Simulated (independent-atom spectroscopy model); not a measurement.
# Al₂ZnSe₄: electron backscattering and penetration

Material: Al₂ZnSe₄, density 4.378 g/cm³ (from a cell in the Crystallography Open Database). Monte Carlo simulation with 6000 electron tracks, free-atom Dirac elastic cross sections and the Joy-Luo stopping power; no straggling, secondaries or channelling.

Beam tilt 30° from the normal.

| beam (keV) | backscatter coefficient | mean exit energy / beam energy | depth holding 99 % of tracks (nm) | median deposition depth (nm) | radius holding 90 % of exits (nm) |
| --- | --- | --- | --- | --- | --- |
| 2 | 0.34 | 0.69 | 58 | 17 | 30 |
| 10 | 0.36 | 0.71 | 670 | 200 | 390 |
| 25 | 0.35 | 0.71 | 3000 | 910 | 1900 |

Run: 1.1 s of CPU time on 1 thread of Intel(R) Xeon(R) Processor @ 2.60GHz (shared host), peak memory 0.87 GiB.
